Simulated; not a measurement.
# Two inputs for MgO with Cu replacing Mg

This input was run with an electronic-structure code:

```yaml
crystal:
  lattice:
    - [0.0, 6.3255, 6.3255]
    - [6.3255, 0.0, 6.3255]
    - [6.3255, 6.3255, 0.0]
  atoms:
    - { symbol: Cu, position: [0.0, 0.0, 0.0002455681], spin: 1.0 }
    - { symbol: Mg, position: [0.0, 0.0, 0.3327476109] }
    - { symbol: Mg, position: [0.0, 0.0, 0.6677438456] }
    - { symbol: Mg, position: [0.0027325914, 0.3325948203, -0.0024853848] }
    - { symbol: Mg, position: [-4.22893e-05, 0.3330310286, 0.3337531676] }
    - { symbol: Mg, position: [0.0027332785, 0.3325937864, 0.6676538721] }
    - { symbol: Mg, position: [-0.0027332785, 0.6674062136, 0.002980937] }
    - { symbol: Mg, position: [-0.0027325914, 0.6674051797, 0.3328420269] }
    - { symbol: Mg, position: [4.22893e-05, 0.6669689714, 0.6667419068] }
    - { symbol: Mg, position: [0.3325948203, 0.0027325914, -0.0024853848] }
    - { symbol: Mg, position: [0.3330310286, -4.22893e-05, 0.3337531676] }
    - { symbol: Mg, position: [0.3325937864, 0.0027332785, 0.6676538721] }
    - { symbol: Mg, position: [0.3335051766, 0.3335051766, 0.0002075354] }
    - { symbol: Mg, position: [0.3335050075, 0.3335050075, 0.3332818705] }
    - { symbol: Mg, position: [0.3360292158, 0.3360292158, 0.6642202229] }
    - { symbol: Mg, position: [0.3325025253, 0.6674974747, 0.0002497982] }
    - { symbol: Mg, position: [0.3332544131, 0.6667455869, 0.3335020914] }
    - { symbol: Mg, position: [0.3332537075, 0.6667462925, 0.6669938813] }
    - { symbol: Mg, position: [0.6674062136, -0.0027332785, 0.002980937] }
    - { symbol: Mg, position: [0.6674051797, -0.0027325914, 0.3328420269] }
    - { symbol: Mg, position: [0.6669689714, 4.22893e-05, 0.6667419068] }
    - { symbol: Mg, position: [0.6674974747, 0.3325025253, 0.0002497982] }
    - { symbol: Mg, position: [0.6667455869, 0.3332544131, 0.3335020914] }
    - { symbol: Mg, position: [0.6667462925, 0.3332537075, 0.6669938813] }
    - { symbol: Mg, position: [0.6664949925, 0.6664949925, 0.0002918856] }
    - { symbol: Mg, position: [0.6639707842, 0.6639707842, 0.3362786546] }
    - { symbol: Mg, position: [0.6664948234, 0.6664948234, 0.6672178887] }
    - { symbol: O, position: [0.1666946254, 0.1666946254, 0.1665468168] }
    - { symbol: O, position: [0.1666951116, 0.1666951116, 0.5005602185] }
    - { symbol: O, position: [0.1764897025, 0.1764897025, 0.8237589562] }
    - { symbol: O, position: [0.1662979749, 0.50031229, 0.1669435115] }
    - { symbol: O, position: [0.1670401535, 0.5028985949, 0.4973502904] }
    - { symbol: O, position: [0.1670394543, 0.5029008199, 0.8332094308] }
    - { symbol: O, position: [0.164922996, 0.835077004, 0.1651704788] }
    - { symbol: O, position: [0.1662984394, 0.8337015606, 0.5002466082] }
    - { symbol: O, position: [0.1649215179, 0.8350784821, 0.8353258974] }
    - { symbol: O, position: [0.50031229, 0.1662979749, 0.1669435115] }
    - { symbol: O, position: [0.5028985949, 0.1670401535, 0.4973502904] }
    - { symbol: O, position: [0.5029008199, 0.1670394543, 0.8332094308] }
    - { symbol: O, position: [0.5, 0.5, 0.1665492328] }
    - { symbol: O, position: [0.5, 0.5, 0.5002483119] }
    - { symbol: O, position: [0.5, 0.5, 0.8339488476] }
    - { symbol: O, position: [0.4971014051, 0.8329598465, 0.1672890387] }
    - { symbol: O, position: [0.4970991801, 0.8329605457, 0.503149705] }
    - { symbol: O, position: [0.49968771, 0.8337020251, 0.8335537765] }
    - { symbol: O, position: [0.835077004, 0.164922996, 0.1651704788] }
    - { symbol: O, position: [0.8337015606, 0.1662984394, 0.5002466082] }
    - { symbol: O, position: [0.8350784821, 0.1649215179, 0.8353258974] }
    - { symbol: O, position: [0.8329598465, 0.4971014051, 0.1672890387] }
    - { symbol: O, position: [0.8329605457, 0.4970991801, 0.503149705] }
    - { symbol: O, position: [0.8337020251, 0.49968771, 0.8335537765] }
    - { symbol: O, position: [0.8235102975, 0.8235102975, 0.1767383613] }
    - { symbol: O, position: [0.8333053746, 0.8333053746, 0.4999360677] }
    - { symbol: O, position: [0.8333048884, 0.8333048884, 0.8339504417] }
magnetization:
  spin_polarized: true
kpoints:
  mp_grid: { grid: [2, 2, 2] }
scf:
  occupations: { method: fermi_dirac, width: 0.01 }
hamiltonian:
  xc: pbe
  pseudopotentials: { kind: paw }
output:
  forces: true
  stress: true
  populations: true
  efg:
    quadrupole_moments_barn: { Cu: -0.22, Mg: 0.1994, O: -0.02558 }
    contact_densities: true
basis:
  ecutwfc: "300 eV"
```

```sh
dft run input.yaml --threads 4 --pin off --max-ram 10240MiB --backend cpu --events-out ev --progress --plain --runs-dir out
```

It converged. Of its output the block on the nuclei alone is shown, without the SCF iterations, energies, forces and stress (one atom of each set):

```
--- PAW observables at the nuclei: V_zz in 10²¹ V/m², potentials from the cell's mean, atoms counted from 1 ---
  atom   1  Cu V_zz =   -19.029499   η = 0.0000   by run symmetry: allowed   C_q = +101.2289 MHz
            electrostatic potential = -3753.934984 V   contact ρ = 147543.468525 e/Å³   contact ρ_s (e/Å³): all electrons -1.217523, valence +0.661934
  atom   2  Mg V_zz =    +0.071007   η = 0.6902   by run symmetry: allowed   C_q = +0.3424 MHz
            electrostatic potential = -1104.686322 V   contact ρ = 7796.570017 e/Å³   contact ρ_s (e/Å³): all electrons -0.013348, valence -0.013251
  atom   4  Mg V_zz =    +0.271819   η = 0.6263   by run symmetry: allowed   C_q = +1.3106 MHz
            electrostatic potential = -1104.747337 V   contact ρ = 7796.564602 e/Å³   contact ρ_s (e/Å³): all electrons -0.005285, valence -0.005254
  atom   5  Mg V_zz =    +0.044468   η = 0.5371   by run symmetry: allowed   C_q = +0.2144 MHz
            electrostatic potential = -1104.738634 V   contact ρ = 7796.580150 e/Å³   contact ρ_s (e/Å³): all electrons -0.000778, valence -0.000773
  atom  15  Mg V_zz =    -0.968448   η = 0.0000   by run symmetry: allowed   C_q = -4.6693 MHz
            electrostatic potential = -1104.885879 V   contact ρ = 7796.706155 e/Å³   contact ρ_s (e/Å³): all electrons -0.007115, valence -0.006972
  atom  17  Mg V_zz =    -0.478056   η = 0.9893   by run symmetry: allowed   C_q = -2.3049 MHz
            electrostatic potential = -1104.671043 V   contact ρ = 7796.618765 e/Å³   contact ρ_s (e/Å³): all electrons +0.029649, valence +0.030042
  atom  28  O  V_zz =    -0.151800   η = 0.1781   by run symmetry: allowed   C_q = +0.0939 MHz
            electrostatic potential = -623.398721 V   contact ρ = 2155.203453 e/Å³   contact ρ_s (e/Å³): all electrons -0.003164, valence -0.003430
  atom  30  O  V_zz =    +0.620649   η = 0.0000   by run symmetry: allowed   C_q = -0.3839 MHz
            electrostatic potential = -623.565048 V   contact ρ = 2155.599894 e/Å³   contact ρ_s (e/Å³): all electrons -0.020064, valence -0.009966
  atom  32  O  V_zz =    -0.132225   η = 0.4590   by run symmetry: allowed   C_q = +0.0818 MHz
            electrostatic potential = -623.426105 V   contact ρ = 2155.243558 e/Å³   contact ρ_s (e/Å³): all electrons +0.002209, valence +0.006057
  atom  34  O  V_zz =    +4.205766   η = 0.0125   by run symmetry: allowed   C_q = -2.6014 MHz
            electrostatic potential = -623.045896 V   contact ρ = 2155.938980 e/Å³   contact ρ_s (e/Å³): all electrons +0.283433, valence +0.400226
  atom  35  O  V_zz =    +0.323530   η = 0.3672   by run symmetry: allowed   C_q = -0.2001 MHz
            electrostatic potential = -623.366701 V   contact ρ = 2155.239092 e/Å³   contact ρ_s (e/Å³): all electrons +0.007292, valence +0.012666
  atom  41  O  V_zz =    -0.158421   η = 0.0000   by run symmetry: allowed   C_q = +0.0980 MHz
            electrostatic potential = -623.322606 V   contact ρ = 2155.139845 e/Å³   contact ρ_s (e/Å³): all electrons -0.000606, valence -0.000618
```

Q: Can these gradients be trusted, and how do they compare with a run on standard settings?

A: Not as converged values. Against the standard input the change is `basis.ecutwfc`: not typed → 300 eV; `kpoints.mp_grid.grid`: [3, 3, 3] → [2, 2, 2]. A site carries the number of its first atom; V_zz in 10²¹ V/m².

| site | atom | V_zz standard | η standard | V_zz here | η here |
| --- | --- | --- | --- | --- | --- |
| Cu | 1 | -20.8 | 0.00 | -19.03 | 0.00 |
| Mg2 | 2 | 0.081 | 0.49 | 0.071 | 0.69 |
| Mg4 | 4 | 0.28 | 0.67 | 0.27 | 0.63 |
| Mg5 | 5 | 0.048 | 0.70 | 0.044 | 0.54 |
| Mg15 | 15 | -0.98 | 0.00 | -0.97 | 0.00 |
| Mg17 | 17 | 0.49 | 0.99 | -0.48 | 0.99 |
| O28 | 28 | -0.16 | 0.17 | -0.15 | 0.18 |
| O30 | 30 | 0.49 | 0.00 | 0.62 | 0.00 |
| O32 | 32 | -0.16 | 0.39 | -0.13 | 0.46 |
| O34 | 34 | 4.44 | 0.01 | 4.21 | 0.01 |
| O35 | 35 | 0.33 | 0.39 | 0.32 | 0.37 |
| O41 | 41 | -0.18 | 0.00 | -0.16 | 0.00 |

The largest change of V_zz along a kept axis is on Cu, from -20.8 to -19.03. In per cent, |V_zz| changes by -9 on Cu, -1 on Mg, -5 on O (all sites that start above 0.5). On Mg17 the largest principal value lies along another axis in the second run, so the two V_zz can't be compared directly. New warnings: cutoff below recommended, structure snapped to symmetry. In the changed run the cutoff of 300 eV lies below the one recommended for these PAW files and the k-mesh is coarser than the standard one, so its values aren't converged ones.

On the reference run: The defect repeats with the cell of 54 atoms, so it feels its images: sites between two images don't show the values beside a lone defect, and zeros or small values of η there can come from the images' arrangement. The centre was started off its lattice site, so that it could distort. With a gap of 0.1 eV on this mesh, small gradients can still move by 0.1 × 10²¹ V/m² or more as the k-mesh gets denser.

Cost: of two timed runs behind this (inputs of 54 atoms), the shorter took 24 s of wall time and the longer 16 min, on 4 threads of Arm Neoverse V2 or Intel Xeon Platinum 8488C (Sapphire Rapids). The hosts were shared, so the times are rough. The program was a development build.
